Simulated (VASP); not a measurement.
Cd2SeS:

```
Cd Se S
1.0
     4.29765    0.00000    0.00000
    -2.14883    3.72188    0.00000
     0.00000    0.00000    7.00787
Cd Se S
2 1 1
Cartesian
  0.0000 2.4813 0.0676
  0.0000 0.0000 3.4354
  0.0000 2.4813 4.3851
  0.0000 0.0000 0.8576
```

The cell comes from a database or a generator and needn't be the stable form of this composition.

```yaml
Program: VASP 6.6.1
Task: relaxation of cell and atoms
Functional: PBEsol
Potentials_or_basis: VASP PAW PBE potentials, release 64 (Cd, Se, S)
Cutoff: 600 eV
k_mesh: 6 × 6 × 4
Occupations: gaussian, width 0.02 eV
Spin: no spin polarisation
```

At the start: pressure -2.7 GPa; volume 28.02 Å³/atom.

Q: How do energy, volume and symmetry change on relaxing?

A: Over 7 steps the energy falls by 13.3 meV/atom and the volume is 26.55 Å³/atom (-5.3 %); space group P3m1 (No. 156, to 0.05 Å).

The path:
```
step  energy change (eV)  largest force (eV/Å)  pressure (GPa)  volume (Å³)
   1              0.0000                0.0326           -2.70       112.09
   2             -0.0487                0.0623            0.88       104.60
   3             -0.0528                0.0489            0.00       106.15
   4             -0.0528                0.0500            0.05       106.03
   5             -0.0531                0.0334            0.07       106.02
   6             -0.0534                0.0085            0.06       105.98
   7             -0.0534                0.0044           -0.03       106.21
```

Final structure:
```
CELL_PARAMETERS angstrom
4.21976 0.00000 0.00000
-2.10988 3.65442 0.00000
0.00000 0.00000 6.88716
ATOMIC_POSITIONS crystal
Cd 0.33333 0.66667 0.01067
Cd 0.00000 0.00000 0.48895
Se 0.33333 0.66667 0.62681
S 0.00000 0.00000 0.12157
```

Caveat: the PAW data sets were made with another functional, which shifts forces and pressure a little.

The PBEsol cell relaxation behind this (4 atoms in its input) took 3 min (wall time) on 2 MPI ranks of Intel Xeon Platinum 8488C (Sapphire Rapids). Launch command: `mpirun -np 2 vasp_std > vasp.out`. The host was shared with other jobs, which can slow a run.
